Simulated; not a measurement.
The cell is Bi2O3 (P-3m1) from a database of computed structures; cell and atoms were relaxed with r2SCAN+rVV10. Space group P-3m1 (No. 164), trigonal; a = 3.851 Å, c = 5.895 Å in the conventional setting, 15.14 Å³ an atom. Bi is surrounded by 7 O at 2.29–2.65 Å; O is surrounded by 4 Bi at 2.29–2.34 Å; O is surrounded by 6 Bi at 2.65 Å.

```yaml
crystal:
  lattice:
    - [3.85111, 0.00000, 0.00000]
    - [-1.92556, 3.33516, 0.00000]
    - [0.00000, 0.00000, 5.89544]
  atoms:
    - { symbol: Bi, position: [0.66667, 0.33333, 0.75672] }
    - { symbol: Bi, position: [0.33333, 0.66667, 0.24328] }
    - { symbol: O, position: [0.66667, 0.33333, 0.36850] }
    - { symbol: O, position: [0.33333, 0.66667, 0.63150] }
    - { symbol: O, position: [0.00000, 0.00000, 0.00000] }
```

3 runs of a PAW code on this cell differ in the functional (and in the settings that go with it). Levels are in eV from each run's valence top; v1 is the last filled band, c1 the first empty one.

Run A, mean stress 0.0 GPa (compression positive):

| point | v4 | v3 | v2 | v1 | c1 | c2 |
| --- | --- | --- | --- | --- | --- | --- |
| Γ | -2.64 | -2.64 | -2.55 | -0.42 | 3.83 | 5.95 |
| M | -3.12 | -2.51 | -2.17 | 0.00 | 4.48 | 6.07 |
| K | -2.37 | -1.77 | -0.83 | -0.83 | 5.66 | 5.96 |
| A | -2.59 | -2.59 | -1.79 | -0.91 | 2.93 | 4.72 |

Run B, mean stress -3.5 GPa (compression positive):

| point | v4 | v3 | v2 | v1 | c1 | c2 |
| --- | --- | --- | --- | --- | --- | --- |
| Γ | -2.21 | -2.21 | -2.09 | -0.42 | 2.23 | 4.12 |
| M | -2.67 | -2.06 | -1.70 | 0.00 | 2.82 | 4.20 |
| K | -1.91 | -1.35 | -0.75 | -0.75 | 3.85 | 4.12 |
| A | -2.16 | -2.16 | -1.61 | -0.75 | 1.34 | 2.94 |

Run C, mean stress +1.5 GPa (compression positive):

| point | v4 | v3 | v2 | v1 | c1 | c2 |
| --- | --- | --- | --- | --- | --- | --- |
| Γ | -2.31 | -2.31 | -2.23 | -0.43 | 2.54 | 4.61 |
| M | -2.76 | -2.18 | -1.88 | 0.00 | 3.17 | 4.65 |
| K | -2.10 | -1.50 | -0.77 | -0.77 | 4.26 | 4.60 |
| A | -2.26 | -2.26 | -1.68 | -0.81 | 1.73 | 3.43 |

Task: Match the runs to LDA, r2SCAN, PBE0.

Result: A is PBE0, B is LDA, C is r2SCAN. In order of the gap: LDA 1.08, r2SCAN 1.48, PBE0 2.64 eV.

The values are computed, spin-unpolarised, and not measurements.

Spin-orbit coupling is left out; in compounds of Pb, Bi, Tl or Hg it can lower a gap by up to about 1 eV, split its edges or invert the bands.

The stress of a hybrid is loosely converged in these runs.

The meshes of the hybrids are coarse, so their gaps aren't converged to the digits shown.

Timing: 6 timed runs behind this (inputs of 5 atoms) took 2.8 to 83 s of wall time each (median 14 s), on 4 threads of Arm Neoverse V1. Of these: LDA single point, 2.8 s; PBE band structure, 3.9 s; r2SCAN single point, 6.7 s; r2SCAN+rVV10 relaxation, 40 s; PBE0 single point, 83 s. Launch command: `dft run input.yaml --threads 4 --pin off --max-ram 5529MiB --backend cpu --events-out ev --progress --plain --runs-dir out`. This isn't a like-for-like benchmark. The hosts were shared with other jobs. The program was a development build.
